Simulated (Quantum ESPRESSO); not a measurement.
Crystal: AlN.

```
Al N
1.0
     3.11300    0.00000    0.00000
    -1.55650    2.69594    0.00000
     0.00000    0.00000    4.98100
Al N
2 2
Direct
  0.66667 0.33333 0.50000
  0.33333 0.66667 0.00000
  0.66667 0.33333 0.88000
  0.33333 0.66667 0.38000
```

Program: Quantum ESPRESSO 7.5. Alike in all runs: task single point; potentials or basis SG15 PBE 1.2; no spin polarisation; cell as given; k mesh 4 × 4 × 3; cutoff (eV) 1197; the mesh is coarse, so values aren't converged. Hardware: 2 MPI ranks on Arm Neoverse V1, on a shared host.

Task: Order these runs on this cell by their wall time, lowest first.
A. level PBE0; smearing fixed; SCF threshold 1e-07 Ry; q mesh for exact exchange 4 × 4 × 3; cutoff for exact exchange 2394.6 eV
B. level r2SCAN0; smearing fixed; SCF threshold 1e-07 Ry; q mesh for exact exchange 4 × 4 × 3; cutoff for exact exchange 2394.6 eV; symmetry off
C. level PBE; smearing fermi-dirac 0.05 eV; SCF threshold 8e-10 Ry

Result: C (8.6 s), A (390 s), B (930 s).

Caveats: all runs use coarse meshes.
